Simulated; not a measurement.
# GaN: a line through an energy map

How does the energy of GaN (F-43m, No. 216; 2 atoms in the cell) vary with normal strain along x, at amplitude of mode 4 (517 cm⁻¹) = −0.135 Å?

Method: DFT PBE, scalar-relativistic, plane waves, PAW.

9 further runs of the same task are left out: 9 set aside as unsound or not needed.

## Step 1: The starting structure

It takes space group F-43m (No. 216, cubic). The conventional cell has a = 4.548 Å, b = 4.548 Å, c = 4.548 Å, α = 90.00°, β = 90.00°, γ = 90.00°. Around Ga (site symmetry -43m) lie 4 N at 1.97 Å. N (site symmetry -43m) has 4 Ga at 1.97 Å as nearest neighbours.

Structure file:

```
CELL_PARAMETERS angstrom
0.00000 2.27415 2.27415
2.27415 0.00000 2.27415
2.27415 2.27415 0.00000
ATOMIC_POSITIONS crystal
Ga 0.00000 0.00000 0.00000
N 0.75000 0.75000 0.75000
```

It goes back to an entry of the Materials Project.

It is the result of an earlier relaxation at this level (volume 11.76 Å³/atom; gap on the mesh: 1.54 eV).

## Step 2: The scan

The energy is mapped over a normal mode and a strain (zone-centre modes of the cell shown).

First coordinate, amplitude of mode 4 (517 cm⁻¹), largest displacement in the unstrained cell: 11 values from −0.135 Å. Second coordinate, normal strain along x: 7 values from −7.00 %.

Nothing else is relaxed (the pattern is fixed in fractional coordinates). Energies count from the relaxed high-symmetry cell. Points are written as (first, second).

The modes come from a phonon run on the reference cell, made beforehand.

The patterns, per unit of each coordinate (Å):

| atom | x1 | y1 | z1 |
| --- | --- | --- | --- |
| Ga1 | -0.201 | 0.000 | 0.000 |
| N2 | 1.000 | 0.000 | 0.000 |

## Step 3: Grid point (−0.135 Å, −7.00 %)

The input, input.yaml:

```yaml
crystal:
  lattice:
    - [0.0, 2.2741461228, 2.2741461228]
    - [2.1149558942, 0.0, 2.2741461228]
    - [2.1149558942, 2.2741461228, 0.0]
  atoms:
    - { symbol: Ga, position: [-0.005962858, 0.005962858, 0.005962858] }
    - { symbol: "N", position: [0.77968147, 0.72031853, 0.72031853] }
basis:
  ecutwfc: 520.0
kpoints:
  mp_grid: { grid: [10, 10, 10] }
hamiltonian:
  xc: pbe
scf:
  occupations: { method: gaussian, width: 0.05 }
output:
  forces: true
  stress: true
  eigenvalues: true
```

Started as:

```console
$ dft run input.yaml --threads 1 --pin off --max-ram 2048MiB --backend cpu --events-out ev --progress --plain --runs-dir out
```

The log of the run, cut to the lines that bear on the results:

```text
Warning: RAYON_NUM_THREADS=1 ignored (pool sized by the plan → 1); use --threads N
[...]
Pseudopotentials: kind: paw
Pseudopotential: Ga, paw, valence charge 13, recommended cutoff 420 eV (normal), Ga.paw
Pseudopotential: N, paw, valence charge 5, recommended cutoff 420 eV (normal), N.paw
Functional definition: PBE
[...]
Crystal: 2 atoms, lattice volume = 21.876 Å³
Basis set: ecut = 520 eV, 583 PW (Γ), exchange–correlation on 48×48×48 points (8 copies of the dense FFT grid, shifted against one another)
Bands: 13, of which v1, the nominal top of the filled ones, is band 9 counted from 1 (8 counted from 0)
Symmetry: 4 space group operations
Space group: Imm2 (ITA 44), of the structure as read, at distance tolerance 2.8e-5 Å
k-points: 171 of 1000 (time reversal used)
[...]
SCF iter   1: F=—  HF=-4167.673685 eV  |F-HF|=—  |Δ(HF+E_count)|=         —  Δρ=1.35e-3  dr2=1.29e-4  ethr=1.77e-3  ⟨swp⟩=5.1  Hψ=12187  notcnv=0
[...]
SCF iter   6: F=-4167.674073 eV  HF=-4167.674073 eV  |F-HF|=3.55e-10  |Δ(HF+E_count)|=  5.07e-10  Δρ=2.38e-6  dr2=6.16e-10  ethr=2.22e-10  ⟨swp⟩=2.2  Hψ=7309  notcnv=0
[...]
SCF converged after 6 iterations
Free energy (F): -4167.674073 eV
[...]
E sigma→0 (E₀):  -4167.674073 eV
Fermi energy:    11.481106 eV
[...]
--- Forces (eV/Å), atoms counted from 1 ---
  atom   1  Ga    -1.90308505     0.00000000    -0.00000000
  atom   2  N      1.90307822    -0.00000000     0.00000000
[...]
--- Stress (GPa, compression-positive) ---
       18.071354       0.000000      -0.000000
        0.000000      15.506931     -11.989038
       -0.000000     -11.989038      15.506931
  P = ⅓ Tr σ = 16.3617 GPa (163.617 kbar)
--- Band table (eV; the first three rows and the last of 171) ---
  k-point 0: bands = ["-6.0367", "-3.3113", "-3.2088", "-3.1305", "-2.8817", "-2.8801", "9.8674", "10.4910", "10.5966", "12.3656", "20.8783", "20.9122", "21.4337"]
[...]
```

Wall time 6.3 s (1 thread of Arm Neoverse V1, shared host); peak memory 0.35 GiB.

On the map this point reads 241 meV.

## Step 4: Grid point (−0.135 Å, −2.33 %)

Edit input.yaml of step 3 so:

```diff
@@ -3,4 +3,4 @@
     - [0.0, 2.2741461228, 2.2741461228]
-    - [2.1149558942, 0.0, 2.2741461228]
-    - [2.1149558942, 2.2741461228, 0.0]
+    - [2.2211585181, 0.0, 2.2741461228]
+    - [2.2211585181, 2.2741461228, 0.0]
   atoms:
@@ -20 +20,5 @@
   eigenvalues: true
+  write_density: true
+  write_potential: true
+  elf: true
+  volumetric_format: npy
```

Started as:

```console
$ dft run input.yaml --threads 1 --pin off --max-ram 2048MiB --backend cpu --events-out ev --progress --plain --runs-dir out
```

The log of the run, cut to the lines that bear on the results:

```text
[...]
SCF converged after 6 iterations
Free energy (F): -4167.756044 eV
[...]
E sigma→0 (E₀):  -4167.756044 eV
Fermi energy:    10.544352 eV
[...]
--- Forces (eV/Å), atoms counted from 1 ---
  atom   1  Ga    -1.84554901     0.00000000     0.00000000
  atom   2  N      1.84555120    -0.00000000     0.00000000
[...]
--- Stress (GPa, compression-positive) ---
        5.997313       0.000000      -0.000000
        0.000000       6.814340      -9.361959
       -0.000000      -9.361959       6.814340
  P = ⅓ Tr σ = 6.5420 GPa (65.420 kbar)
--- Band table (eV; the first three rows and the last of 171) ---
  k-point 0: bands = ["-6.3942", "-3.9983", "-3.9035", "-3.8590", "-3.6370", "-3.6250", "9.1609", "9.7227", "9.7949", "11.2938", "19.7760", "19.8433", "20.2923"]
[...]
```

It took 9 s on 1 thread of Arm Neoverse V1, shared host; peak memory 0.36 GiB.

The maps below are laid out on this run's own conventional cell (a, b, c = 3.216, 3.216, 4.442 Å).

Density in a lattice plane of the grid's cell (edges 3.22 and 4.44 Å, at 0.000 of the third edge), which holds Ga and N.

Ten even steps from '0' (0.04 e/Å³) to '9' (52.28 e/Å³):
```
531000000000000013
100000000000000000
000000000000000000
000000000000000000
000000000000000000
000000000000000000
000000000000000000
000000000000000000
000000000000000000
000000000000000000
000000000000000000
000000000000000000
000000000000000000
000000000000000000
000000000000000000
000000000000000000
000000000000000000
110000000000000001
641000000000000014
962000000000000026
```
Columns run along the first of these edges and rows up along the second, over one cell in 18 and 20 even steps from the bottom left corner. Atoms in the plane (fractional): Ga at (0.00, 0.01), N at (0.50, 0.72).

ELF in the same plane.

Ten even steps from ' ' (0.02) to '@' (0.83):
```
      ..::::==**######**==::::..    
    ....::==##%%@@@@@@%%##==::::..  
....::::==##@@@@@@@@@@@@@@##==::::..
::::::==##@@@@@@##**##@@@@@@##==::::
..::--++%%@@@@##--..--##@@@@%%++--::
....--**%%@@%%**::  ::**%%@@%%**--..
  ..::++##%%@@%%**++**%%@@%%##++::..
    ..--**##%%@@@@%%@@@@%%##**--..  
      ::==**##%%@@@@@@%%##**==::    
        ::--++**######**++--::      
          ..::--======--::..        
              ....::....            
                                    
......                          ....
..........                  ........
::::::::......          ......::::::
....::::::....          ....::::::..
    ..::::::......  ......::::::..  
      ..::::::::::::::::::::::..    
==    ....::::--======--::::....    
```
Columns run along the first of these edges and rows up along the second, over one cell in 18 and 20 even steps from the bottom left corner. Atoms in the plane (fractional): Ga at (0.00, 0.01), N at (0.50, 0.72).

Both are smooth fields of the valence electrons: close to the nuclei they are not physical.

The highest ELF values outside the cores: 0.85 in the shell around N, 0.6 Å from N; 0.85 on the N–Ga line, 0.7 Å from N.

That is 159 meV from the zero.

## Step 5: Point (−0.135 Å, 0.00 %)

Edit input.yaml of step 4 so:

```diff
@@ -3,4 +3,4 @@
     - [0.0, 2.2741461228, 2.2741461228]
-    - [2.2211585181, 0.0, 2.2741461228]
-    - [2.2211585181, 2.2741461228, 0.0]
+    - [2.2741461228, 0.0, 2.2741461228]
+    - [2.2741461228, 2.2741461228, 0.0]
   atoms:
@@ -20,5 +20 @@
   eigenvalues: true
-  write_density: true
-  write_potential: true
-  elf: true
-  volumetric_format: npy
```

Started as:

```console
$ dft run input.yaml --threads 1 --pin off --max-ram 2048MiB --backend cpu --events-out ev --progress --plain --runs-dir out
```

The log of the run, cut to the lines that bear on the results:

```text
Warning: RAYON_NUM_THREADS=1 ignored (pool sized by the plan → 1); use --threads N
[...]
[... 4 set-up lines as earlier in the session ...]
[...]
Crystal: 2 atoms, lattice volume = 23.523 Å³
Basis set: ecut = 520 eV, 609 PW (Γ), exchange–correlation on 48×48×48 points (8 copies of the dense FFT grid, shifted against one another)
Bands: 13, of which v1, the nominal top of the filled ones, is band 9 counted from 1 (8 counted from 0)
[... 1 set-up line as earlier in the session ...]
Space group: Imm2 (ITA 44), of the structure as read, at distance tolerance 2.9e-5 Å
k-points: 171 of 1000 (time reversal used)
[...]
SCF iter   1: F=—  HF=-4167.766439 eV  |F-HF|=—  |Δ(HF+E_count)|=         —  Δρ=1.07e-3  dr2=6.43e-5  ethr=1.77e-3  ⟨swp⟩=4.9  Hψ=12297  notcnv=0
[...]
SCF iter   6: F=-4167.766792 eV  HF=-4167.766792 eV  |F-HF|=9.97e-10  |Δ(HF+E_count)|=   1.45e-8  Δρ=3.78e-6  dr2=1.68e-9  ethr=4.67e-10  ⟨swp⟩=2.8  Hψ=7744  notcnv=0
[...]
SCF converged after 6 iterations
Free energy (F): -4167.766792 eV
[...]
E sigma→0 (E₀):  -4167.766792 eV
Fermi energy:    10.133144 eV
[...]
--- Forces (eV/Å), atoms counted from 1 ---
  atom   1  Ga    -1.79730655     0.00000000     0.00000000
  atom   2  N      1.79731080    -0.00000000     0.00000000
[...]
--- Stress (GPa, compression-positive) ---
        0.326385       0.000000      -0.000000
        0.000000       3.385382      -8.137655
       -0.000000      -8.137655       3.385382
  P = ⅓ Tr σ = 2.3657 GPa (23.657 kbar)
--- Band table (eV; the first three rows and the last of 171) ---
  k-point 0: bands = ["-6.5592", "-4.3229", "-4.2332", "-4.2027", "-3.9945", "-3.9790", "8.8375", "9.3082", "9.4761", "10.7902", "19.2572", "19.3731", "19.7701"]
[...]
```

It took 5.9 s on 1 thread of Arm Neoverse V1, shared host; peak memory 0.36 GiB.

On the map this point reads 148 meV.

## Step 6: The run at (−0.135 Å, 2.33 %)

Edit input.yaml of step 5 so:

```diff
@@ -3,4 +3,4 @@
     - [0.0, 2.2741461228, 2.2741461228]
-    - [2.2741461228, 0.0, 2.2741461228]
-    - [2.2741461228, 2.2741461228, 0.0]
+    - [2.3271337275, 0.0, 2.2741461228]
+    - [2.3271337275, 2.2741461228, 0.0]
   atoms:
```

Started as:

```console
$ dft run input.yaml --threads 1 --pin off --max-ram 2048MiB --backend cpu --events-out ev --progress --plain --runs-dir out
```

The log of the run, cut to the lines that bear on the results:

```text
Warning: RAYON_NUM_THREADS=1 ignored (pool sized by the plan → 1); use --threads N
[...]
[... 4 set-up lines as earlier in the session ...]
[...]
Crystal: 2 atoms, lattice volume = 24.071 Å³
Basis set: ecut = 520 eV, 625 PW (Γ), exchange–correlation on 48×50×50 points (8 copies of the dense FFT grid, shifted against one another)
Bands: 13, of which v1, the nominal top of the filled ones, is band 9 counted from 1 (8 counted from 0)
[... 2 set-up lines as earlier in the session ...]
k-points: 171 of 1000 (time reversal used)
[...]
SCF iter   1: F=—  HF=-4167.758181 eV  |F-HF|=—  |Δ(HF+E_count)|=         —  Δρ=1.04e-3  dr2=6.59e-5  ethr=1.77e-3  ⟨swp⟩=5.0  Hψ=12266  notcnv=0
[...]
SCF iter   6: F=-4167.758552 eV  HF=-4167.758552 eV  |F-HF|=3.66e-10  |Δ(HF+E_count)|=   2.29e-8  Δρ=2.78e-6  dr2=7.73e-10  ethr=5.56e-10  ⟨swp⟩=4.0  Hψ=7362  notcnv=0
[...]
SCF converged after 6 iterations
Free energy (F): -4167.758552 eV
[...]
E sigma→0 (E₀):  -4167.758552 eV
Fermi energy:    9.739365 eV
[...]
--- Forces (eV/Å), atoms counted from 1 ---
  atom   1  Ga    -1.73673767     0.00000000     0.00000000
  atom   2  N      1.73674374    -0.00000000    -0.00000000
[...]
--- Stress (GPa, compression-positive) ---
       -5.101126       0.000000      -0.000000
        0.000000       0.482529      -6.973916
       -0.000000      -6.973916       0.482529
  P = ⅓ Tr σ = -1.3787 GPa (-13.787 kbar)
--- Band table (eV; the first three rows and the last of 171) ---
  k-point 0: bands = ["-6.7163", "-4.6370", "-4.5529", "-4.5345", "-4.3396", "-4.3226", "8.5322", "8.9068", "9.1748", "10.3039", "18.7668", "18.9286", "19.2759"]
[...]
```

Run time: 5.9 s. Hardware: 1 thread of Arm Neoverse V1, shared host; peak memory 0.36 GiB.

On the map this point reads 156 meV.

## Step 7: The run at (−0.135 Å, 4.67 %)

Edit input.yaml of step 6 so:

```diff
@@ -3,4 +3,4 @@
     - [0.0, 2.2741461228, 2.2741461228]
-    - [2.3271337275, 0.0, 2.2741461228]
-    - [2.3271337275, 2.2741461228, 0.0]
+    - [2.3803487467, 0.0, 2.2741461228]
+    - [2.3803487467, 2.2741461228, 0.0]
   atoms:
```

Started as:

```console
$ dft run input.yaml --threads 1 --pin off --max-ram 2048MiB --backend cpu --events-out ev --progress --plain --runs-dir out
```

The log of the run, cut to the lines that bear on the results:

```text
[...]
SCF converged after 6 iterations
Free energy (F): -4167.732025 eV
[...]
E sigma→0 (E₀):  -4167.732025 eV
Fermi energy:    9.359754 eV
[...]
--- Forces (eV/Å), atoms counted from 1 ---
  atom   1  Ga    -1.66414497     0.00000000     0.00000000
  atom   2  N      1.66415102    -0.00000000     0.00000000
[...]
--- Stress (GPa, compression-positive) ---
      -10.297780       0.000000      -0.000000
        0.000000      -1.957248      -5.867965
       -0.000000      -5.867965      -1.957248
  P = ⅓ Tr σ = -4.7374 GPa (-47.374 kbar)
--- Band table (eV; the first three rows and the last of 171) ---
  k-point 0: bands = ["-6.8668", "-4.9427", "-4.8648", "-4.8564", "-4.6747", "-4.6579", "8.2429", "8.5166", "8.8890", "9.8305", "18.3006", "18.5044", "18.8053"]
[...]
```

Run time: 6.2 s. Hardware: 1 thread of Arm Neoverse V1, shared host; peak memory 0.36 GiB.

That is 183 meV from the zero.

## Step 8: Changed: mp_grid.grid [15, 15, 15], scf.algorithm direct_min

Edit input.yaml of step 7 so:

```diff
@@ -11,3 +11,3 @@
 kpoints:
-  mp_grid: { grid: [10, 10, 10] }
+  mp_grid: { grid: [15, 15, 15] }
 hamiltonian:
@@ -16,5 +16,6 @@
   occupations: { method: gaussian, width: 0.05 }
+  algorithm: direct_min
 output:
   forces: true
+  eigenvalues: true
   stress: true
-  eigenvalues: true
```

Started as:

```console
$ dft run input.yaml --threads 1 --pin off --max-ram 2048MiB --backend cpu --events-out ev --progress --plain --runs-dir out
```

The log of the run, cut to the lines that bear on the results:

```text
Warning: RAYON_NUM_THREADS=1 ignored (pool sized by the plan → 1); use --threads N
[...]
[... 4 set-up lines as earlier in the session ...]
[...]
Crystal: 2 atoms, lattice volume = 24.621 Å³
Basis set: ecut = 520 eV, 641 PW (Γ), exchange–correlation on 48×50×50 points (8 copies of the dense FFT grid, shifted against one another)
Bands: 13, of which v1, the nominal top of the filled ones, is band 9 counted from 1 (8 counted from 0)
[... 2 set-up lines as earlier in the session ...]
k-points: 512 of 3375 (time reversal used)
[...]
SCF converged after 5 iterations
Stability not checked: this state was not tested for a lower state beside it, because a direct minimisation reached the state, and no test of it is asked (direct_minimisation; see scf.lower_state_search)
Free energy (F): -4167.732164 eV
[...]
E sigma→0 (E₀):  -4167.732164 eV
Fermi energy:    9.359539 eV
[...]
--- Forces (eV/Å), atoms counted from 1 ---
  atom   1  Ga    -1.66413735     0.00000000    -0.00000000
  atom   2  N      1.66414646    -0.00000000     0.00000000
[...]
--- Stress (GPa, compression-positive) ---
      -10.290267       0.000000      -0.000000
        0.000000      -1.951413      -5.870303
       -0.000000      -5.870303      -1.951413
  P = ⅓ Tr σ = -4.7310 GPa (-47.310 kbar)
--- Band table (eV; the first three rows and the last of 512) ---
  k-point 0: bands = ["-6.8670", "-4.9427", "-4.8648", "-4.8564", "-4.6747", "-4.6579", "8.2427", "8.5164", "8.8888", "9.8303", "18.3006", "18.5044", "18.8053"]
[...]
```

It took 38 s on 1 thread of Arm Neoverse V1, shared host; peak memory 0.7 GiB.

| run | ending | energy change | pressure (GPa) | gap (eV) | force (eV/Å) | cycles | time |
| --- | --- | --- | --- | --- | --- | --- | --- |
| step 7 | converged | 0 | -4.7 | 0.94 | 1.66 | 6 | 6.2 s |
| variant | converged | -0.1 meV/atom | -4.7 | 0.94 | 1.66 | 5 | 38 s |

Changing the k-point mesh and solver leaves the energy as it was (-0.1 meV/atom). Cost: 5 SCF cycles against 6, 38 s against 6.2 s.

## Step 9: Point (−0.135 Å, 7.00 %)

Edit input.yaml of step 7 so:

```diff
@@ -3,4 +3,4 @@
     - [0.0, 2.2741461228, 2.2741461228]
-    - [2.3803487467, 0.0, 2.2741461228]
-    - [2.3803487467, 2.2741461228, 0.0]
+    - [2.4333363514, 0.0, 2.2741461228]
+    - [2.4333363514, 2.2741461228, 0.0]
   atoms:
```

Started as:

```console
$ dft run input.yaml --threads 1 --pin off --max-ram 2048MiB --backend cpu --events-out ev --progress --plain --runs-dir out
```

The log of the run, cut to the lines that bear on the results:

```text
[...]
SCF converged after 6 iterations
Free energy (F): -4167.688322 eV
[...]
E sigma→0 (E₀):  -4167.688322 eV
Fermi energy:    8.996017 eV
[...]
--- Forces (eV/Å), atoms counted from 1 ---
  atom   1  Ga    -1.58086312     0.00000000     0.00000000
  atom   2  N      1.58086774    -0.00000000     0.00000000
[...]
--- Stress (GPa, compression-positive) ---
      -15.208757       0.000000      -0.000000
        0.000000      -3.962703      -4.830662
       -0.000000      -4.830662      -3.962703
  P = ⅓ Tr σ = -7.7114 GPa (-77.114 kbar)
--- Band table (eV; the first three rows and the last of 171) ---
  k-point 0: bands = ["-7.0102", "-5.2382", "-5.1669", "-5.1663", "-4.9974", "-4.9825", "7.9711", "8.1404", "8.6201", "9.3720", "17.8606", "18.1012", "18.3602"]
[...]
```

It took 7.2 s on 1 thread of Arm Neoverse V1, shared host; peak memory 0.36 GiB.

Energy on the map's scale: 227 meV.

## Step 10: What came out

| normal strain along x (%) | step | energy (meV) | slope (meV per %) | pressure (GPa) | band gap on the k-mesh (eV) | largest force on an atom (eV/Å) |
| --- | --- | --- | --- | --- | --- | --- |
| −7.00 | 3 | 241 | −26.5 | 16.4 | 1.77 | 1.90 |
| −4.67 | – | 190 | −17.5 | 11.2 | 1.67 | 1.88 |
| −2.33 | 4 | 159 | −8.8 | 6.5 | 1.50 | 1.85 |
| 0.00 | 5 | 148 | −0.5 | 2.4 | 1.31 | 1.80 |
| 2.33 | 6 | 156 | 7.5 | −1.4 | 1.13 | 1.74 |
| 4.67 | 7 | 183 | 15.1 | −4.7 | 0.94 | 1.66 |
| 7.00 | 9 | 227 | 22.3 | −7.7 | 0.75 | 1.58 |

Energies count from the relaxed high-symmetry cell. Rows without a step come from runs not printed here or follow by symmetry. Slopes come from the forces (and the stress, where the cell changes), not from differences of energies.

| run | outcome |
| --- | --- |
| step 8, run with mp_grid.grid [15, 15, 15], scf.algorithm direct_min (against step 7) | -0.1 meV/atom |

**Reading.** The lowest point of the line is at 0.00 %, 148 meV from the zero. Energies and slopes round the minimum, fitted together, put the minimum at 0.140 %, with a curvature of about 3.5 meV per %². The highest point computed, at −7.00 %, lies 93 meV above the lowest. This is one cut through a surface in two coordinates; the map's lowest point lies off it.

These are semilocal Kohn-Sham gaps, which aren't the measured quantity. Such gaps usually fall short of the measured ones.
